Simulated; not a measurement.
SrCo2P2:

```
Sr Co P
1.0
    -1.89700    1.89700    5.80500
     1.89700   -1.89700    5.80500
     1.89700    1.89700   -5.80500
Sr Co P
1 2 2
Direct
  0.00000 0.00000 0.00000
  0.25000 0.75000 0.50000
  0.75000 0.25000 0.50000
  0.64750 0.64750 0.00000
  0.35250 0.35250 0.00000
```

| Property | Result |
| --- | --- |
| Program | unnamed code |
| Task | relaxation of cell and atoms |
| Functional | revPBE |
| Dispersion | D3(BJ) |
| Potentials or basis | built-in PAW |
| Cutoff | 420 eV (not typed: the program's choice for these potentials) |
| k mesh | 10 × 10 × 10 |
| Occupations | fermi-dirac, width 0.05 eV |
| Spin | collinear spin, ferromagnetic start |
| Starting moments | [0.0, 2.0, 2.0, 0.0, 0.0] μB |

At the start: volume 16.71 Å³/atom.

Question: How do energy, volume and symmetry change on relaxing?

Answer: It ends after 7 steps and the volume is 15.56 Å³/atom (-6.9 %); space group I4/mmm (No. 139, to 0.05 Å); moment 0.59 μB per cell.

Step by step:
```csv
step,energy change (eV),largest force (eV/Å),volume (Å³)
1,0.0000,0.5969,83.56
2,-0.1128,0.5544,77.77
3,-0.1362,0.0494,77.78
4,-0.1363,0.0056,77.84
5,-0.1364,0.0016,77.83
6,-0.1364,0.0003,77.82
7,-0.1348,0.0000,77.82
```

Final structure:
```yaml
crystal:
  lattice:
    - [-1.85799, 1.85799, 5.63587]
    - [1.85799, -1.85799, 5.63587]
    - [1.85799, 1.85799, -5.63587]
  atoms:
    - { symbol: Sr, position: [0.00000, 0.00000, 0.00000] }
    - { symbol: Co, position: [0.25000, 0.75000, 0.50000] }
    - { symbol: Co, position: [0.75000, 0.25000, 0.50000] }
    - { symbol: P, position: [0.64668, 0.64668, 0.00000] }
    - { symbol: P, position: [0.35332, 0.35332, 0.00000] }
```

Caveat: the plane-wave basis is chosen anew once the cell has moved, so the energies of steps on either side of that aren't comparable; the PAW data sets come from PBE, with cores solved anew for the run's functional, which leaves a small shift of forces and pressure.

The revPBE+D3(BJ) cell relaxation behind this (5 atoms in its input) took 2 min (wall time) on 2 threads of Intel Xeon Platinum 8259CL (Skylake/Cascade Lake), with a peak memory of 0.76 GiB. The command was `dft run input.yaml --threads 2 --pin off --max-ram 5632MiB --backend cpu --events-out ev --progress --plain --runs-dir out`. The host was shared, and the program was a development build.
